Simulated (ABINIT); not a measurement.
The system is MoW.

```
CELL_PARAMETERS angstrom
1.57928 -2.23430 0.00000
1.57928 2.23430 0.00000
0.00000 0.00000 4.48659
ATOMIC_POSITIONS crystal
W 0.50000 0.50000 0.50000
Mo 0.00000 0.00000 0.00000
```

The cell comes from a database or a generator and needn't be the stable form of this composition.

- Program: ABINIT 10.8.3 (patched build)
- Task: single point
- Functional: PBEsol
- Potentials or basis: PseudoDojo NC SR PBEsol v0.4.1 standard
- Cutoff: 1088 eV
- k mesh: 10 × 10 × 6
- Occupations: fermi-dirac, width 0.05 eV
- Spin: no spin polarisation

On this cell: pressure -5.5 GPa; largest force under 0.003 eV/Å; band gap on the k mesh none (metal or under the smearing width).

The same run follows on a disturbed copy (atoms moved at random, drawn with an rms of 0.05 Å):

```
CELL_PARAMETERS angstrom
1.57928 -2.23430 0.00000
1.57928 2.23430 0.00000
0.00000 0.00000 4.48659
ATOMIC_POSITIONS crystal
W 0.50761 0.51712 0.50637
Mo 0.00711 0.00345 0.01141
```

Problem. What changes?

Solution. The energy (extrapolated to zero smearing) moves by +3.8 meV/atom; pressure -5.3 GPa; largest force 0.384 eV/Å; band gap on the k mesh none (metal or under the smearing width).

Forces in eV/Å, atoms in the order of the input:
```
W   -0.101 -0.194  0.316
Mo   0.101  0.194 -0.316
```

Stress tensor (GPa, compression positive):
```
-4.40  0.00 -0.04
 0.00 -5.44 -0.09
-0.04 -0.09 -6.19
```

Run times: of two timed runs behind this (PBEsol single point; inputs of 2 atoms), the shorter needed 4.1 min of wall time and the longer 6.6 min, on one thread of Intel Xeon 6975P-C (Granite Rapids) or Intel Xeon Platinum 8259CL (Skylake/Cascade Lake). Launch command: `abinit run.abi > log 2>&1`. The hosts were shared, so the times are rough.
